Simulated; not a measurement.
**HgSe: equation of state, part 1 of 2**

How stiff is HgSe, and at what volume does the pressure vanish? The cell is scaled evenly, atoms carried along, and solved with LAPW, PAW and all-electron datasets made for the crystal.

Computed with an electronic-structure code (DFT PBEsol, scalar-relativistic, unless a step's input says otherwise).

**The experiment to reproduce.**

All values are compiled ones for bulk crystals, except where a film is named. HgSe is known to depart from stoichiometry and is normally n-type through native defects, so the electron concentration varies from sample to sample.

The cubic lattice constant at room temperature is given as 6.0853 ± 0.0005 Å [1] and as 6.084 Å [3]; 6.084 Å also appears in [2]. Thermal expansion and zero-point motion make the room-temperature cell larger than a static one, but only slightly, by roughly 0.01 Å at most, since HgSe expands little. The Hg–Se bond length is 2.63 Å [4], as the cell edge requires. The density is 8.25 g/cm³ [8], also in keeping with the cell, and the specific heat cp at room temperature is 0.18 J/(g K) [8], close to the classical limit.

At 295 K the reflectivity of bulk material peaks at 2.82 eV (E₁) and 3.13 eV (E₁+Δ₁) [10]. In the absorption of a thin film the same two transitions peak at 2.87 and 3.20 eV [10]. The splittings are 0.31 and 0.33 eV. They come from spin-orbit coupling, so a calculation without it has a single E₁ transition to set against each pair. These are peak positions in spectra, and reflectivity and absorption peaks need not coincide.

Core levels measured by XPS with Al Kα radiation, on a scale that puts the calibrant line at 283.8 eV, are Se 3d₅/₂ 53.26, 3d₃/₂ 54.00, 3p₃/₂ 159.59, 3p₁/₂ 165.40 and 3s 228.46 eV [11]. The spin-orbit splittings, 0.74 eV for 3d and 5.81 eV for 3p, do not depend on that choice of reference.

The electron effective mass is 0.019 m₀ at 95 K and 0.05 m₀ at room temperature [9]. The conduction band is strongly nonparabolic, so the mass depends on electron concentration, and neither value is a fine test of the curvature at the band edge.

HgSe is a semimetal with inverted bands, and its negative "gap" is the separation Γ₆ − Γ₈. The values are −0.24 eV at 0 K [6], −0.10 eV at room temperature, an old value [7], and −0.061 eV [5]. Warming makes this separation less negative, so the 0 K value is the better one to set beside a static calculation.

The high-temperature Grüneisen parameter derived from thermal expansion, 0.17 [12], is unusually low and comes from an older compilation, so it should be used with caution.

Sources

[1] a printed reference work, on crystal structures and unit cells of minerals
[2] a printed reference work, on semiconductor and metal property tables, Fermi-Dirac integrals
[3] a printed reference work, on general properties of tetrahedral semiconductors
[4] a printed reference work, on covalent radii and interatomic distances in crystals
[5] a printed reference work, on physical parameters of semiconductors and physical constants
[6] a printed reference work, on band gaps and effective masses of semiconductors
[7] a printed reference work, on superconductor critical fields and semiconductor general properties
[8] a printed reference work, on thermal and physical properties of solid materials
[9] a printed reference work, on surface electrical properties of mercury chalcogenide semiconductors
[10] a printed reference work, on optical absorption and reflectance of semiconductors
[11] a printed reference work, on core-level binding energies of selenium and silicon compounds
[12] a printed reference work, on thermal conductivity of diamond-like nonmetallic crystals

The values used for the comparison:

“The pseudo-binary mercury chalcogenide alloy HgSe0.7S0.3 at high pressure: a mechanism of the zinc blende/cinnabar reconstructive phase transition”, 2002, arxiv:cond-mat/0209548 quotes, for a bulk crystal of HgSe: bulk modulus 51.6 ± 0.2 GPa.

The results are compared with them further down.

## (1) The system as given

It takes space group F-43m (No. 216, cubic). The conventional cell has a = 6.072 Å, b = 6.072 Å, c = 6.072 Å, α = 90.00°, β = 90.00°, γ = 90.00°. Hg (site symmetry -43m) has 4 Se at 2.63 Å as nearest neighbours. Se (site symmetry -43m) has 4 Hg at 2.63 Å as nearest neighbours.

Coordinates:

```
CELL_PARAMETERS angstrom
0.00000 3.03600 3.03600
3.03600 0.00000 3.03600
3.03600 3.03600 0.00000
ATOMIC_POSITIONS crystal
Hg 0.00000 0.00000 0.00000
Se 0.75000 0.75000 0.75000
```

The cell is a deposited one (Crystallography Open Database entry 1538962); the temperature and pressure of the measurement aren't taken into account, and nothing was relaxed.

Atoms are numbered in the order of the input: Hg1, Se2.

## (2) Volume × 0.96, LAPW

input.yaml reads:

```yaml
crystal:
  lattice:
    - [0.0, 2.9949679431, 2.9949679431]
    - [2.9949679431, 0.0, 2.9949679431]
    - [2.9949679431, 2.9949679431, 0.0]
  atoms:
    - { symbol: Hg, position: [0.0, 0.0, 0.0] }
    - { symbol: Se, position: [0.75, 0.75, 0.75] }
kpoints:
  mp_grid: { grid: [8, 8, 8] }
scf:
  occupations: { method: fermi_dirac, width: 0.01 }
hamiltonian:
  xc: pbesol
  pseudopotentials: { kind: all_electron, lapw: { basis_error: 0.0005 } }
output:
  forces: true
  stress: true
  eigenvalues: true
```

Started as:

```sh
$ dft run input.yaml --threads 1 --pin off --max-ram 3072MiB --backend cpu --events-out ev --progress --plain --runs-dir out
```

The program printed, cut to the lines that bear on the results:

```text
LAPW: plane waves up to 9.038 Å⁻¹, error target 5.0e-4 eV per atom; small_component_spin mean_spin; Se in spheres of 1.244 Å, 24 of its electrons in bands, Dirac shells []; Hg in spheres of 1.350 Å, 44 of its electrons in bands, Dirac shells []
[...]
Pseudopotentials: kind: all_electron
Pseudopotential: Hg, LAPW, valence charge 44, Koelling and Harmon's equation, gaussian nucleus
Pseudopotential: Se, LAPW, valence charge 24, Koelling and Harmon's equation, gaussian nucleus
Functional definition: PBEsol
[...]
Crystal: 2 atoms, lattice volume = 53.729 Å³
Basis set: ecut = 311.1877215180876 eV, 645 PW (Γ), exchange–correlation at level 2
Bands: 41, of which v1, the nominal top of the filled ones, is band 34 counted from 1 (33 counted from 0)
Symmetry: 24 space group operations
Space group: F-43m (ITA 216), of the structure as read, at distance tolerance 3.8e-5 Å
k-points: 29 of 512 (time reversal used)
[...]
SCF iter   1: F=—  HF=-599765.913107 eV  |F-HF|=—  |Δ(HF+E_count)|=         —  Δρ=2.62e-2  dr2=6.84e-1  ethr=1.01e-3  ⟨swp⟩=2.0  Hψ=7344  notcnv=0
[...]
the basis was enlarged: its passes take 198.5 KiB over the memory plan, 1 of 1 planned eigensolver slots
[...]
SCF iter   7: F=-599765.599262 eV  HF=-599765.599262 eV  |F-HF|=2.58e-8  |Δ(HF+E_count)|=   1.93e-7  Δρ=6.05e-6  dr2=1.13e-8  ethr=5.51e-10  ⟨swp⟩=3.0  Hψ=3566  notcnv=0
[...]
SCF converged after 7 iterations
Free energy (F): -599765.599262 eV
[...]
E sigma→0 (E₀):  -599765.599225 eV
Entropy (-TS):   -0.000075 eV (-0.037 meV/atom)
Fermi energy:    11.163693 eV
[...]
--- Forces (eV/Å), atoms counted from 1 ---
  atom   1  Hg     0.00000000    -0.00000000    -0.00000000
  atom   2  Se    -0.00000000     0.00000000    -0.00000000
[...]
--- Stress (GPa, compression-positive) ---
        4.391962       0.000000      -0.000000
        0.000000       4.391962       0.000000
       -0.000000       0.000000       4.391962
  P = ⅓ Tr σ = 4.3920 GPa (43.920 kbar)
--- Band table (eV; the first three rows and the last of 29) ---
[...]
```

Run time: 31 s. Hardware: 1 thread of Arm Neoverse V1, shared host; peak memory 0.35 GiB.

In short: pressure 4.39 GPa; no gap.

## (3) Volume × 0.96, PAW

input.yaml, as its differences from that of step 2:

```diff
@@ -14,3 +14,3 @@
   xc: pbesol
-  pseudopotentials: { kind: all_electron, lapw: { basis_error: 0.0005 } }
+  pseudopotentials: { kind: paw }
 output:
@@ -19 +19,6 @@
   eigenvalues: true
+  efg: { contact_densities: true }
+  write_density: true
+  write_potential: true
+  elf: true
+  volumetric_format: npy
```

Started as:

```sh
$ dft run input.yaml --threads 1 --pin off --max-ram 3072MiB --backend cpu --events-out ev --progress --plain --runs-dir out
```

The program printed, cut to the lines that bear on the results:

```text
Hg: output.efg is read without spin–orbit coupling, which moves field gradients at and beside such atoms by some per cent and up to a factor of two; PAW files take it under magnetization.noncollinear and magnetization.spin_orbit
[...]
Pseudopotentials: kind: paw
Pseudopotential: Hg, paw, valence charge 20, recommended cutoff 420 eV (normal)
Pseudopotential: Se, paw, valence charge 16, recommended cutoff 420 eV (normal)
[... 1 set-up line as earlier in the session ...]
[...]
Crystal: 2 atoms, lattice volume = 53.729 Å³
Basis set: ecut = 420 eV, 1067 PW (Γ), exchange–correlation on 60×60×60 points (8 copies of the dense FFT grid, shifted against one another)
Bands: 22, of which v1, the nominal top of the filled ones, is band 18 counted from 1 (17 counted from 0)
[... 2 set-up lines as earlier in the session ...]
[...]
Free energy (F): -19092.578531 eV
[...]
E sigma→0 (E₀):  -19092.578494 eV
Entropy (-TS):   -0.000075 eV (-0.037 meV/atom)
Fermi energy:    9.519713 eV
[...]
--- Forces (eV/Å), atoms counted from 1 ---
  atom   1  Hg    -0.00000000    -0.00000000     0.00000000
  atom   2  Se     0.00000000     0.00000000     0.00000000
[...]
--- Stress (GPa, compression-positive) ---
        4.372036      -0.000000       0.000000
        0.000000       4.372036       0.000000
       -0.000000       0.000000       4.372036
  P = ⅓ Tr σ = 4.3720 GPa (43.720 kbar)
--- PAW observables at the nuclei: V_zz in 10²¹ V/m², potentials from the cell's mean, atoms counted from 1 ---
  atom   1  Hg V_zz =    +0.000000   η = 0.0000   by run symmetry: forbidden
            electrostatic potential = -16789.325928 V   contact ρ = 14111503.495515 e/Å³
  atom   2  Se V_zz =    -0.000000   η = 0.0000   by run symmetry: forbidden
            electrostatic potential = -4711.734600 V   contact ρ = 262400.237264 e/Å³
--- Band table (eV; the first three rows and the last of 29) ---
[... band rows left out ...]
[...]
```

Run time: 6.9 s. Hardware: 1 thread of Arm Neoverse V1, shared host; peak memory 0.4 GiB.

Read from it: pressure 4.37 GPa; no gap.

## (4) Volume × 0.96, crystal datasets

input.yaml, as its differences from that of step 3:

```diff
@@ -14,3 +14,3 @@
   xc: pbesol
-  pseudopotentials: { kind: paw }
+  pseudopotentials: { kind: all_electron, datasets: crystal }
 output:
@@ -20,5 +20 @@
   efg: { contact_densities: true }
-  write_density: true
-  write_potential: true
-  elf: true
-  volumetric_format: npy
```

Started as:

```sh
$ dft run input.yaml --threads 1 --pin off --max-ram 3072MiB --backend cpu --events-out ev --progress --plain --runs-dir out
```

The program printed, cut to the lines that bear on the results:

```text
[...]
Hg: output.efg is read without spin–orbit coupling, which moves field gradients at and beside such atoms by some per cent and up to a factor of two; PAW files take it under magnetization.noncollinear and magnetization.spin_orbit
[...]
[... 1 set-up line as earlier in the session ...]
Pseudopotential: Hg, paw, valence charge 20, recommended cutoff 240 eV (normal), Koelling and Harmon's equation, gaussian nucleus
Pseudopotential: Se, paw, valence charge 16, recommended cutoff 240 eV (normal), Koelling and Harmon's equation, gaussian nucleus
[... 1 set-up line as earlier in the session ...]
[...]
Crystal: 2 atoms, lattice volume = 53.729 Å³
Basis set: ecut = 240 eV, 459 PW (Γ), exchange–correlation on 48×48×48 points (8 copies of the dense FFT grid, shifted against one another)
Bands: 13, of which v1, the nominal top of the filled ones, is band 9 counted from 1 (8 counted from 0)
[... 1 set-up line as earlier in the session ...]
[...]
  atom   1  Hg     0.00000000    -0.00000000     0.00000000
  atom   2  Se     0.00000000     0.00000000    -0.00000000
[...]
--- Stress (GPa, compression-positive) ---
        4.391105      -0.000000      -0.000000
        0.000000       4.391105       0.000000
       -0.000000       0.000000       4.391105
  P = ⅓ Tr σ = 4.3911 GPa (43.911 kbar)
  It holds what live shells' own plane waves past their cutoff add
--- PAW observables at the nuclei: V_zz in 10²¹ V/m², potentials from the cell's mean, atoms counted from 1 ---
  atom   1  Hg V_zz =    -0.000000   η = 0.0000   by run symmetry: forbidden
            electrostatic potential = -16786.151026 V   contact ρ = 14102530.847170 e/Å³
  atom   2  Se V_zz =    -0.000000   η = 0.0000   by run symmetry: forbidden
            electrostatic potential = -4710.083626 V   contact ρ = 262468.216245 e/Å³
--- Band table (eV; the first three rows and the last of 29) ---
  k-point 0: bands = ["-2.6814", "3.6901", "3.6901", "3.6901", "4.5235", "4.5235", "10.1795", "11.1568", "11.1568", "11.1568", "16.5199"]
[...]
```

It took 8.5 s on 1 thread of Arm Neoverse V1, shared host; peak memory 0.52 GiB.

Result: pressure 4.39 GPa; no gap.

## (5) Volume × 0.98, LAPW

input.yaml reads:

```yaml
crystal:
  lattice:
    - [0.0, 3.0156235471, 3.0156235471]
    - [3.0156235471, 0.0, 3.0156235471]
    - [3.0156235471, 3.0156235471, 0.0]
  atoms:
    - { symbol: Hg, position: [0.0, 0.0, 0.0] }
    - { symbol: Se, position: [0.75, 0.75, 0.75] }
kpoints:
  mp_grid: { grid: [8, 8, 8] }
scf:
  occupations: { method: fermi_dirac, width: 0.01 }
hamiltonian:
  xc: pbesol
  pseudopotentials: { kind: all_electron, lapw: { basis_error: 0.0005 } }
output:
  forces: true
  stress: true
  eigenvalues: true
```

Started as:

```sh
$ dft run input.yaml --threads 1 --pin off --max-ram 3072MiB --backend cpu --events-out ev --progress --plain --runs-dir out
```

The program printed, cut to the lines that bear on the results:

```text
LAPW: plane waves up to 8.960 Å⁻¹, error target 5.0e-4 eV per atom; small_component_spin mean_spin; Se in spheres of 1.252 Å, 24 of its electrons in bands, Dirac shells []; Hg in spheres of 1.360 Å, 44 of its electrons in bands, Dirac shells []
[...]
[... 4 set-up lines as earlier in the session ...]
[...]
Crystal: 2 atoms, lattice volume = 54.848 Å³
Basis set: ecut = 305.90381375733796 eV, 645 PW (Γ), exchange–correlation at level 2
Bands: 41, of which v1, the nominal top of the filled ones, is band 34 counted from 1 (33 counted from 0)
[... 2 set-up lines as earlier in the session ...]
[...]
SCF iter   1: F=—  HF=-599765.936464 eV  |F-HF|=—  |Δ(HF+E_count)|=         —  Δρ=2.57e-2  dr2=6.84e-1  ethr=1.00e-3  ⟨swp⟩=2.0  Hψ=7340  notcnv=0
[...]
the basis was enlarged: its passes take 198.5 KiB over the memory plan, 1 of 1 planned eigensolver slots
[...]
SCF iter   7: F=-599765.624842 eV  HF=-599765.624842 eV  |F-HF|=2.47e-8  |Δ(HF+E_count)|=   1.86e-7  Δρ=5.72e-6  dr2=1.03e-8  ethr=5.47e-10  ⟨swp⟩=3.0  Hψ=3567  notcnv=0
[...]
SCF converged after 7 iterations
Free energy (F): -599765.624842 eV
[...]
E sigma→0 (E₀):  -599765.624805 eV
Entropy (-TS):   -0.000075 eV (-0.037 meV/atom)
Fermi energy:    10.769961 eV
[...]
--- Forces (eV/Å), atoms counted from 1 ---
  atom   1  Hg     0.00000000    -0.00000000    -0.00000000
  atom   2  Se    -0.00000000     0.00000000     0.00000000
[...]
--- Stress (GPa, compression-positive) ---
        2.961904       0.000000      -0.000000
        0.000000       2.961904       0.000000
       -0.000000       0.000000       2.961904
  P = ⅓ Tr σ = 2.9619 GPa (29.619 kbar)
--- Band table (eV; the first three rows and the last of 29) ---
[...]
```

Wall time 31 s (1 thread of Arm Neoverse V1, shared host); peak memory 0.35 GiB.

This run gives: pressure 2.96 GPa; no gap.

## (6) Volume × 0.98, PAW

input.yaml, as its differences from that of step 5:

```diff
@@ -14,3 +14,3 @@
   xc: pbesol
-  pseudopotentials: { kind: all_electron, lapw: { basis_error: 0.0005 } }
+  pseudopotentials: { kind: paw }
 output:
@@ -19 +19,2 @@
   eigenvalues: true
+  efg: { contact_densities: true }
```

Started as:

```sh
$ dft run input.yaml --threads 1 --pin off --max-ram 3072MiB --backend cpu --events-out ev --progress --plain --runs-dir out
```

The program printed, cut to the lines that bear on the results:

```text
Hg: output.efg is read without spin–orbit coupling, which moves field gradients at and beside such atoms by some per cent and up to a factor of two; PAW files take it under magnetization.noncollinear and magnetization.spin_orbit
[...]
[... 4 set-up lines as earlier in the session ...]
[...]
Crystal: 2 atoms, lattice volume = 54.848 Å³
Basis set: ecut = 420 eV, 1067 PW (Γ), exchange–correlation on 60×60×60 points (8 copies of the dense FFT grid, shifted against one another)
Bands: 22, of which v1, the nominal top of the filled ones, is band 18 counted from 1 (17 counted from 0)
[... 2 set-up lines as earlier in the session ...]
[...]
Free energy (F): -19092.603994 eV
[...]
E sigma→0 (E₀):  -19092.603957 eV
Entropy (-TS):   -0.000075 eV (-0.037 meV/atom)
Fermi energy:    9.159463 eV
[...]
--- Forces (eV/Å), atoms counted from 1 ---
  atom   1  Hg    -0.00000000    -0.00000000    -0.00000000
  atom   2  Se     0.00000000     0.00000000     0.00000000
[...]
--- Stress (GPa, compression-positive) ---
        2.944985      -0.000000      -0.000000
       -0.000000       2.944985       0.000000
       -0.000000       0.000000       2.944985
  P = ⅓ Tr σ = 2.9450 GPa (29.450 kbar)
--- PAW observables at the nuclei: V_zz in 10²¹ V/m², potentials from the cell's mean, atoms counted from 1 ---
  atom   1  Hg V_zz =    +0.000000   η = 0.0000   by run symmetry: forbidden
            electrostatic potential = -16789.002744 V   contact ρ = 14111500.520630 e/Å³
  atom   2  Se V_zz =    +0.000000   η = 0.0000   by run symmetry: forbidden
            electrostatic potential = -4711.400706 V   contact ρ = 262400.869706 e/Å³
--- Band table (eV; the first three rows and the last of 29) ---
[... band rows left out ...]
[...]
```

Run time: 5.4 s. Hardware: 1 thread of Arm Neoverse V1, shared host; peak memory 0.39 GiB.

Result: pressure 2.94 GPa; no gap.

## (7) Volume × 1.02, LAPW

input.yaml reads:

```yaml
crystal:
  lattice:
    - [0.0, 3.0561065462, 3.0561065462]
    - [3.0561065462, 0.0, 3.0561065462]
    - [3.0561065462, 3.0561065462, 0.0]
  atoms:
    - { symbol: Hg, position: [0.0, 0.0, 0.0] }
    - { symbol: Se, position: [0.75, 0.75, 0.75] }
kpoints:
  mp_grid: { grid: [8, 8, 8] }
scf:
  occupations: { method: fermi_dirac, width: 0.01 }
hamiltonian:
  xc: pbesol
  pseudopotentials: { kind: all_electron, lapw: { basis_error: 0.0005 } }
output:
  forces: true
  stress: true
  eigenvalues: true
```

Started as:

```sh
$ dft run input.yaml --threads 1 --pin off --max-ram 3072MiB --backend cpu --events-out ev --progress --plain --runs-dir out
```

The program printed, cut to the lines that bear on the results:

```text
LAPW: plane waves up to 8.813 Å⁻¹, error target 5.0e-4 eV per atom; small_component_spin mean_spin; Se in spheres of 1.267 Å, 24 of its electrons in bands, Dirac shells []; Hg in spheres of 1.380 Å, 44 of its electrons in bands, Dirac shells []
[...]
[... 4 set-up lines as earlier in the session ...]
[...]
Crystal: 2 atoms, lattice volume = 57.087 Å³
Basis set: ecut = 295.9169398303219 eV, 645 PW (Γ), exchange–correlation at level 2
Bands: 41, of which v1, the nominal top of the filled ones, is band 34 counted from 1 (33 counted from 0)
[... 1 set-up line as earlier in the session ...]
Space group: F-43m (ITA 216), of the structure as read, at distance tolerance 3.9e-5 Å
[...]
SCF iter   1: F=—  HF=-599765.956995 eV  |F-HF|=—  |Δ(HF+E_count)|=         —  Δρ=2.48e-2  dr2=6.86e-1  ethr=1.01e-3  ⟨swp⟩=2.0  Hψ=7338  notcnv=0
[...]
the basis was enlarged: its passes take 197.2 KiB over the memory plan, 1 of 1 planned eigensolver slots
[...]
SCF iter   7: F=-599765.648754 eV  HF=-599765.648754 eV  |F-HF|=2.40e-8  |Δ(HF+E_count)|=   1.65e-7  Δρ=5.33e-6  dr2=9.33e-9  ethr=5.43e-10  ⟨swp⟩=3.0  Hψ=3570  notcnv=0
[...]
SCF converged after 7 iterations
Free energy (F): -599765.648754 eV
[...]
E sigma→0 (E₀):  -599765.648716 eV
Entropy (-TS):   -0.000075 eV (-0.037 meV/atom)
Fermi energy:    10.032176 eV
[...]
--- Forces (eV/Å), atoms counted from 1 ---
  atom   1  Hg     0.00000000    -0.00000000     0.00000000
  atom   2  Se    -0.00000000     0.00000000     0.00000000
[...]
--- Stress (GPa, compression-positive) ---
        0.557969       0.000000      -0.000000
        0.000000       0.557969       0.000000
       -0.000000       0.000000       0.557969
  P = ⅓ Tr σ = 0.5580 GPa (5.580 kbar)
--- Band table (eV; the first three rows and the last of 29) ---
[...]
```

It took 31 s on 1 thread of Arm Neoverse V1, shared host; peak memory 0.35 GiB.

In short: pressure 0.56 GPa; no gap.

## (8) Volume × 1.02, PAW

input.yaml, as its differences from that of step 7:

```diff
@@ -14,3 +14,3 @@
   xc: pbesol
-  pseudopotentials: { kind: all_electron, lapw: { basis_error: 0.0005 } }
+  pseudopotentials: { kind: paw }
 output:
@@ -19 +19,2 @@
   eigenvalues: true
+  efg: { contact_densities: true }
```

Started as:

```sh
$ dft run input.yaml --threads 1 --pin off --max-ram 3072MiB --backend cpu --events-out ev --progress --plain --runs-dir out
```

The program printed, cut to the lines that bear on the results:

```text
Hg: output.efg is read without spin–orbit coupling, which moves field gradients at and beside such atoms by some per cent and up to a factor of two; PAW files take it under magnetization.noncollinear and magnetization.spin_orbit
[...]
[... 4 set-up lines as earlier in the session ...]
[...]
Crystal: 2 atoms, lattice volume = 57.087 Å³
Basis set: ecut = 420 eV, 1139 PW (Γ), exchange–correlation on 60×60×60 points (8 copies of the dense FFT grid, shifted against one another)
Bands: 22, of which v1, the nominal top of the filled ones, is band 18 counted from 1 (17 counted from 0)
[... 2 set-up lines as earlier in the session ...]
[...]
Free energy (F): -19092.627739 eV
[...]
E sigma→0 (E₀):  -19092.627702 eV
Entropy (-TS):   -0.000075 eV (-0.037 meV/atom)
Fermi energy:    8.484677 eV
[...]
--- Forces (eV/Å), atoms counted from 1 ---
  atom   1  Hg    -0.00000000    -0.00000000     0.00000000
  atom   2  Se     0.00000000    -0.00000000     0.00000000
[...]
--- Stress (GPa, compression-positive) ---
        0.546248       0.000000      -0.000000
       -0.000000       0.546248       0.000000
        0.000000       0.000000       0.546248
  P = ⅓ Tr σ = 0.5462 GPa (5.462 kbar)
--- PAW observables at the nuclei: V_zz in 10²¹ V/m², potentials from the cell's mean, atoms counted from 1 ---
  atom   1  Hg V_zz =    +0.000000   η = 0.0000   by run symmetry: forbidden
            electrostatic potential = -16788.400038 V   contact ρ = 14111495.955574 e/Å³
  atom   2  Se V_zz =    -0.000000   η = 0.0000   by run symmetry: forbidden
            electrostatic potential = -4710.768309 V   contact ρ = 262402.062210 e/Å³
--- Band table (eV; the first three rows and the last of 29) ---
[... band rows left out ...]
[...]
```

It took 5.5 s on 1 thread of Arm Neoverse V1, shared host; peak memory 0.4 GiB.

Result: pressure 0.55 GPa; no gap.

(Continued in part 2 of 2.)
